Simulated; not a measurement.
**Ta2C: stress in a strained cell**

Aim: deform Ta2C (equal xx and yy strain of +2 %) and compute stress, forces and field gradients with LAPW, PAW and all-electron datasets made for the crystal.

Program: an electronic-structure code. Level of theory: DFT LDA, scalar-relativistic. These are calculated values, not measurements.

### 1 The system as given

It takes space group P-3m1 (No. 164, trigonal). The conventional cell has a = 3.106 Å, b = 3.106 Å, c = 4.946 Å, α = 90.00°, β = 90.00°, γ = 120.00°. Ta (site symmetry 3m) has 3 C at 2.18 Å in its first shell of neighbours. Around C (site symmetry -3m) lie 6 Ta at 2.18 Å.

As a file:

```cif
data_structure
_symmetry_space_group_name_H-M 'P 1'
_symmetry_Int_Tables_number 1
_cell_length_a 3.1059
_cell_length_b 3.1059
_cell_length_c 4.9464
_cell_angle_alpha 90.000
_cell_angle_beta 90.000
_cell_angle_gamma 120.000
_cell_volume 41.32
loop_
_atom_site_label
_atom_site_type_symbol
_atom_site_fract_x
_atom_site_fract_y
_atom_site_fract_z
_atom_site_occupancy
Ta1 Ta 0.33333 0.66667 0.25201 1
Ta2 Ta 0.66667 0.33333 0.74799 1
C1 C 0.00000 0.00000 0.00000 1
```

Atoms are numbered in the order of the input: Ta1, Ta2, C3.

### 2 The deformed structure

Space group P-3m1 before, P-3m1 after.

### 3 Full-potential LAPW

Input file input.yaml:

```yaml
crystal:
  lattice:
    - [3.1680187501, 0.0, 0.0]
    - [-1.584009375, 2.7435847173, 0.0]
    - [0.0, 0.0, 4.9464]
  atoms:
    - { symbol: Ta, position: [0.3333333333, 0.6666666667, 0.25201] }
    - { symbol: Ta, position: [0.6666666667, 0.3333333333, 0.74799] }
    - { symbol: C, position: [0.0, 0.0, 0.0] }
kpoints:
  mp_grid: { grid: [15, 15, 8] }
  band_path:
    path:
      - [0.0, 0.0, 0.0]
      - [0.5, 0.0, 0.0]
      - [0.3333333333, 0.3333333333, 0.0]
      - [0.0, 0.0, 0.0]
      - [0.0, 0.0, 0.5]
      - [0.5, 0.0, 0.5]
      - [0.3333333333, 0.3333333333, 0.5]
      - [0.0, 0.0, 0.5]
      - [0.5, 0.0, 0.5]
    npoints: 5
scf:
  occupations: { method: fermi_dirac, width: 0.03 }
hamiltonian:
  xc: lda
  pseudopotentials: { kind: all_electron, lapw: { basis_error: 0.001 } }
output:
  forces: true
  stress: true
  eigenvalues: true
```

On the command line:

```
dft run input.yaml --threads 1 --pin off --max-ram 4096MiB --backend cpu --events-out ev --progress --plain --runs-dir out
```

The log of the run, shortened:

```text
LAPW: plane waves up to 9.357 Å⁻¹, error target 1.0e-3 eV per atom; small_component_spin mean_spin; C in spheres of 0.909 Å, 6 of its electrons in bands, Dirac shells []; Ta in spheres of 1.305 Å, 43 of its electrons in bands, Dirac shells []
[...]
Pseudopotentials: kind: all_electron
Pseudopotential: Ta, LAPW, valence charge 43, Koelling and Harmon's equation, gaussian nucleus
Pseudopotential: C, LAPW, valence charge 6, Koelling and Harmon's equation, gaussian nucleus
Functional definition: SPW92
[...]
Crystal: 3 atoms, lattice volume = 42.993 Å³
Basis set: ecut = 333.5901136085153 eV, 603 PW (Γ), exchange–correlation at level 2
Bands: 56, of which v1, the nominal top of the filled ones, is band 46 counted from 1 (45 counted from 0)
Symmetry: 12 space group operations
Space group: P-3m1 (ITA 164), of the structure as read, at distance tolerance 3.5e-5 Å
k-points: 192 of 1800
[...]
SCF iter   1: F=—  HF=-849672.366876 eV  |F-HF|=—  |Δ(HF+E_count)|=         —  Δρ=1.01e-1  dr2=7.02e0  ethr=7.62e-3  ⟨swp⟩=2.0  Hψ=64815  notcnv=0
[...]
the basis was enlarged: its passes take 362.5 KiB over the memory plan, 1 of 1 planned eigensolver slots
[...]
SCF iter  11: F=-849670.002732 eV  HF=-849670.002732 eV  |F-HF|=2.68e-9  |Δ(HF+E_count)|=   6.50e-8  Δρ=3.14e-6  dr2=3.31e-9  ethr=1.18e-10  ⟨swp⟩=2.0  Hψ=31824  notcnv=0
[...]
NSCF: frozen V_eff on 41 k-points
SCF converged after 11 iterations
Free energy (F): -849670.002732 eV
[...]
E sigma→0 (E₀):  -849670.001579 eV
Entropy (-TS):   -0.002307 eV (-0.769 meV/atom)
Fermi energy:    22.543318 eV
[...]
--- Forces (eV/Å), atoms counted from 1 ---
  atom   1  Ta     0.00000000     0.00000000    -0.37614045
  atom   2  Ta    -0.00000000    -0.00000000     0.37614045
  atom   3  C      0.00000000    -0.00000000     0.00000000
[...]
--- Stress (GPa, compression-positive) ---
      -19.665007      -0.000000       0.000000
       -0.000000     -19.665007       0.000000
        0.000000       0.000000     -14.322523
  P = ⅓ Tr σ = -17.8842 GPa (-178.842 kbar)
--- Band table (eV; the first three rows and the last of 192) ---
[...]
```

Run time: 3 min. Hardware: 1 thread of Arm Neoverse V1, shared host; peak memory 1.1 GiB.

Result: pressure -17.88 GPa; no gap; largest force 0.376 eV/Å.

### 4 PAW on the default files

Input file input.yaml:

```yaml
crystal:
  lattice:
    - [3.1680187501, 0.0, 0.0]
    - [-1.584009375, 2.7435847173, 0.0]
    - [0.0, 0.0, 4.9464]
  atoms:
    - { symbol: Ta, position: [0.3333333333, 0.6666666667, 0.25201] }
    - { symbol: Ta, position: [0.6666666667, 0.3333333333, 0.74799] }
    - { symbol: C, position: [0.0, 0.0, 0.0] }
kpoints:
  mp_grid: { grid: [15, 15, 8] }
scf:
  occupations: { method: fermi_dirac, width: 0.03 }
hamiltonian:
  xc: lda
  pseudopotentials: { kind: paw }
output:
  forces: true
  stress: true
  eigenvalues: true
  efg: { contact_densities: true }
```

On the command line:

```
dft run input.yaml --threads 1 --pin off --max-ram 4096MiB --backend cpu --events-out ev --progress --plain --runs-dir out
```

The log of the run:

```text
Ta: output.efg is read without spin–orbit coupling, which moves field gradients at and beside such atoms by some per cent and up to a factor of two; PAW files take it under magnetization.noncollinear and magnetization.spin_orbit
Engine: dft
Pseudopotentials: kind: paw
Pseudopotential: Ta, paw, valence charge 13, recommended cutoff 420 eV (normal)
Pseudopotential: C, paw, valence charge 4, recommended cutoff 420 eV (normal)
[... 1 set-up line as earlier in the session ...]
  exchange = slater_x
  correlation = pw_c
Crystal: 3 atoms, lattice volume = 42.993 Å³
Basis set: ecut = 420 eV, 857 PW (Γ)
Bands: 19, of which v1, the nominal top of the filled ones, is band 15 counted from 1 (14 counted from 0)
[... 2 set-up lines as earlier in the session ...]
k-points: 192 of 1800
Non-local potential: Ta, projectors of the file, l = 0: 3, l = 1: 2, l = 2: 2, l = 3: 1
Non-local potential: C, projectors of the file, l = 0: 2, l = 1: 2, l = 2: 1
PAW form: soft (Blöchl's): semilocal exchange-correlation on the pseudo side does not see the compensation charge
PAW frozen core: Ta, regenerated for the run's functional, and the local potential with it (the file was generated under x = pbe(κ = 0.804, μ = 0.2195149727645171), c = pbe(β = 0.06672455060314922))
PAW frozen core: C, regenerated for the run's functional, and the local potential with it (the file was generated under x = pbe(κ = 0.804, μ = 0.2195149727645171), c = pbe(β = 0.06672455060314922))
PAW one-centre angular grid: Ta, 590 points (default); XC on 64 Gauss nodes
PAW one-centre angular grid: C, 110 points (default); XC on 64 Gauss nodes
Initial density: superposition of atomic densities (neutral atoms: chi_scale 0, normalization atom), corrected by the library's trained network
Initial wavefunctions: pseudopotential atomic-orbital guess
Functional: x = slater, c = lda
SCF iter   1: F=—  HF=-19609.983082 eV  |F-HF|=—  |Δ(HF+E_count)|=         —  Δρ=5.99e-3  dr2=9.73e-3  ethr=1.77e-3  ⟨swp⟩=5.9  Hψ=16735  notcnv=0
preconditioner: auto → Kerker (q_TF=auto, 2.569 Å⁻¹)  [metal: Δε(μ)=0.011 eV  Ē_g=6.838 eV  σ=0.030 eV  W_gap=0.09  n_scr=10 (ndim 8)  ℏωp=21.2 eV  f_vac=0.000  D(μ)=0.81/eV (n_scr^D=2)]
SCF iter   2: F=—  HF=-19609.981321 eV  |F-HF|=—  |Δ(HF+E_count)|=   1.76e-3  Δρ=3.55e-3  dr2=3.98e-3  ethr=3.24e-5  ⟨swp⟩=1.7  Hψ=5543  notcnv=0
SCF iter   3: F=—  HF=-19609.980398 eV  |F-HF|=—  |Δ(HF+E_count)|=   9.24e-4  Δρ=5.08e-4  dr2=1.06e-4  ethr=1.33e-5  ⟨swp⟩=2.2  Hψ=4310  notcnv=0
SCF iter   4: F=—  HF=-19609.980367 eV  |F-HF|=—  |Δ(HF+E_count)|=   3.10e-5  Δρ=2.16e-4  dr2=1.33e-5  ethr=3.53e-7  ⟨swp⟩=2.0  Hψ=4778  notcnv=0
SCF iter   5: F=—  HF=-19609.980365 eV  |F-HF|=—  |Δ(HF+E_count)|=   2.22e-6  Δρ=3.51e-5  dr2=5.76e-7  ethr=4.43e-8  ⟨swp⟩=2.3  Hψ=4801  notcnv=0
SCF iter   6: F=-19609.980364 eV  HF=-19609.980364 eV  |F-HF|=3.31e-8  |Δ(HF+E_count)|=   9.35e-8  Δρ=9.21e-6  dr2=5.79e-8  ethr=3.33e-10  ⟨swp⟩=5.5  Hψ=15730  notcnv=0
SCF 1 converged in 6 iterations: F = -19609.980364 eV  dr2 = 5.79e-8
SCF converged after 6 iterations
Free energy (F): -19609.980364 eV
Harris-Foulkes:  -19609.980364 eV  (|F-HF|=3.31e-8)
Internal energy: -19609.978055 eV  (E = F + TS)
E sigma→0 (E₀):  -19609.979210 eV
Entropy (-TS):   -0.002310 eV (-0.770 meV/atom)
Fermi energy:    17.331348 eV
--- Per-component energies (eV) ---
  E_band       = -224.570838
  E_kinetic    = 817.548984
  E_local      = -1248.029005  (includes V_loc(G=0)·N_el)
  E_nonlocal   = 66.278277
  E_hartree    = 424.769082
  E_xc         = -481.125104
  E_vxc        = -467.128578  (∫ρ·V_xc dr)
  E_paw        = -16388.603629  (= ΣΔE_a)
  E_vpaw       = -242.776882  (= ΣTr[D̂ρ^β])
  E_aug_tail   = 0.000282  (compensation charges beyond the density's cutoff)
  E_ewald      = -2801.397580
  E_core_change = 0.580638  (= ΣΔE_core)
  E_smearing   = -0.002310  (= −TS)
  E_closure    = -0.000000  (closes the sum)
  Σ components = -19609.980364   (vs F -19609.980364, Δ=0.00e0)
--- Forces (eV/Å), atoms counted from 1 ---
  atom   1  Ta     0.00000000     0.00000000    -0.37521832
  atom   2  Ta    -0.00000000    -0.00000000     0.37521832
  atom   3  C      0.00000000     0.00000000     0.00000000
  max |Σ_I F_I| component: 3.70e-17 eV/Å
--- Stress (GPa, compression-positive) ---
      -19.689432       0.000000      -0.000000
       -0.000000     -19.689432       0.000000
        0.000000       0.000000     -14.310463
  P = ⅓ Tr σ = -17.8964 GPa (-178.964 kbar)
--- PAW observables at the nuclei: V_zz in 10²¹ V/m², potentials from the cell's mean, atoms counted from 1 ---
  atom   1  Ta V_zz =   -10.522958   η = 0.0000   by run symmetry: allowed
            electrostatic potential = -14498.961614 V   contact ρ = 8123694.071446 e/Å³
  atom   2  Ta V_zz =   -10.522958   η = 0.0000   by run symmetry: allowed
            electrostatic potential = -14498.961614 V   contact ρ = 8123694.071446 e/Å³
  atom   3  C  V_zz =    -0.070308   η = 0.0000   by run symmetry: allowed
            electrostatic potential = -428.834417 V   contact ρ = 852.464428 e/Å³
--- Band table (eV; the first three rows and the last of 192) ---
  k-point 0: bands = ["-50.5543", "-50.4934", "-17.4513", "-16.8810", "-16.8810", "-16.7719", "-16.7719", "-16.6601", "4.7255", "10.8008", "13.8103", "13.8103", "14.4672", "17.4990", "17.8215", "17.8215", "18.2762", "18.2762", "19.5826"]
  k-point 1: bands = ["-50.5519", "-50.4958", "-17.4230", "-16.8769", "-16.8769", "-16.7760", "-16.7760", "-16.6919", "4.7878", "10.6828", "13.7702", "13.7702", "14.5759", "17.3191", "17.6587", "17.6587", "18.4428", "18.4428", "19.8317"]
  k-point 2: bands = ["-50.5454", "-50.5024", "-17.3421", "-16.8652", "-16.8652", "-16.7878", "-16.7878", "-16.7816", "4.9463", "10.3961", "13.6802", "13.6802", "14.8787", "16.9075", "17.3397", "17.3397", "18.9511", "18.9511", "20.3047"]
  k-point 191: bands = ["-50.4929", "-50.4929", "-17.3085", "-17.3085", "-17.1924", "-17.1582", "-16.8065", "-16.8065", "6.6212", "11.8308", "11.8308", "13.3741", "15.9852", "16.2584", "16.2584", "18.5761", "19.5034", "19.5034", "22.1475"]
```

Wall time 8.7 s (1 thread of Arm Neoverse V1, shared host); peak memory 0.44 GiB.

Result: pressure -17.90 GPa; no gap; largest force 0.375 eV/Å; Vzz Ta1 -10.52 (η = 0.00), C3 -0.07 (η = 0.00) (10²¹ V/m²).

### 5 All-electron PAW on datasets made for the crystal

Changes to input.yaml since step 4:

```diff
@@ -15,3 +15,3 @@
   xc: lda
-  pseudopotentials: { kind: paw }
+  pseudopotentials: { kind: all_electron, datasets: crystal }
 output:
```

On the command line:

```
dft run input.yaml --threads 1 --pin off --max-ram 4096MiB --backend cpu --events-out ev --progress --plain --runs-dir out
```

The log of the run, shortened:

```text
[...]
band count auto-derived: 39 (N_el = 58.0; filled up to band 29; 35 by the electrons, moments and atoms)
Ta: output.efg is read without spin–orbit coupling, which moves field gradients at and beside such atoms by some per cent and up to a factor of two; PAW files take it under magnetization.noncollinear and magnetization.spin_orbit
[...]
[... 1 set-up line as earlier in the session ...]
Pseudopotential: Ta, paw, valence charge 27, recommended cutoff 460 eV (normal), Koelling and Harmon's equation, gaussian nucleus
Pseudopotential: C, paw, valence charge 4, recommended cutoff 460 eV (normal), Koelling and Harmon's equation, gaussian nucleus
[... 1 set-up line as earlier in the session ...]
[...]
Crystal: 3 atoms, lattice volume = 42.993 Å³
Basis set: ecut = 460 eV, 965 PW (Γ)
Bands: 39, of which v1, the nominal top of the filled ones, is band 29 counted from 1 (28 counted from 0)
[... 1 set-up line as earlier in the session ...]
[...]
  atom   1  Ta     0.00000000     0.00000000    -0.37581159
  atom   2  Ta    -0.00000000    -0.00000000     0.37581159
  atom   3  C     -0.00000000     0.00000000     0.00000000
[...]
--- Stress (GPa, compression-positive) ---
      -19.667750      -0.000000       0.000000
        0.000000     -19.667750       0.000000
       -0.000000       0.000000     -14.325003
  P = ⅓ Tr σ = -17.8868 GPa (-178.868 kbar)
--- PAW observables at the nuclei: V_zz in 10²¹ V/m², potentials from the cell's mean, atoms counted from 1 ---
  atom   1  Ta V_zz =   -10.322777   η = 0.0000   by run symmetry: allowed
            electrostatic potential = -14493.007399 V   contact ρ = 8119562.199728 e/Å³
  atom   2  Ta V_zz =   -10.322777   η = 0.0000   by run symmetry: allowed
            electrostatic potential = -14493.007399 V   contact ρ = 8119562.199728 e/Å³
  atom   3  C  V_zz =    -0.068546   η = 0.0000   by run symmetry: allowed
            electrostatic potential = -426.783498 V   contact ρ = 852.611870 e/Å³
--- Band table (eV; the first three rows and the last of 192) ---
[...]
```

Wall time 1.7 min (1 thread of Arm Neoverse V1, shared host); peak memory 1.7 GiB.

In short: pressure -17.89 GPa; no gap; largest force 0.376 eV/Å; Vzz Ta1 -10.32 (η = 0.00), C3 -0.07 (η = 0.00) (10²¹ V/m²).

### 6 Side by side

Stress (GPa, compression positive):

```csv
method,xx,yy,zz,yz,xz,xy
LAPW,-19.67,-19.67,-14.32,0.00,0.00,0.00
PAW,-19.69,-19.69,-14.31,0.00,0.00,0.00
crystal datasets,-19.67,-19.67,-14.33,0.00,0.00,0.00
```

Forces (eV/Å):

```
atom  LAPW x  LAPW y  LAPW z  PAW x  PAW y   PAW z  crystal datasets x  crystal datasets y  crystal datasets z
 Ta1   0.000   0.000  -0.376  0.000  0.000  -0.375               0.000               0.000              -0.376
 Ta2   0.000   0.000   0.376  0.000  0.000   0.375               0.000               0.000               0.376
  C3   0.000   0.000   0.000  0.000  0.000   0.000               0.000               0.000               0.000
```

| method | pressure (GPa) | largest force (eV/Å) | Vzz Ta1 (10²¹ V/m²) | Vzz C3 (10²¹ V/m²) | SCF cycles, by the record's count |
| --- | --- | --- | --- | --- | --- |
| LAPW | -17.88 | 0.376 | – | – | 11 |
| PAW | -17.90 | 0.375 | -10.52 | -0.07 | 6 |
| crystal datasets | -17.89 | 0.376 | -10.32 | -0.07 | 11 |

### 7 Summary of results

```
                                 quantity                                                 value
                                 pressure  LAPW -17.88, PAW -17.90, crystal datasets -17.89 GPa
largest shear or deviatoric stress (LAPW)                                              3.56 GPa
```

**Reading.** The largest part of the stress beyond the pressure is 3.56 GPa in size, in the zz component; the atoms are carried along and not relaxed. No run of the undeformed cell stands beside it, so pressure and stress hold what the given cell had before the change, as far as its symmetry allows. PAW: stress within 0.03 GPa of LAPW, forces within 1 meV/Å. Crystal datasets: stress within 0.01 GPa of LAPW, forces within 1 meV/Å. Spin-orbit coupling is left out, though the cell holds Ta; in elements this heavy it can shift bands and gaps by tenths of an eV.
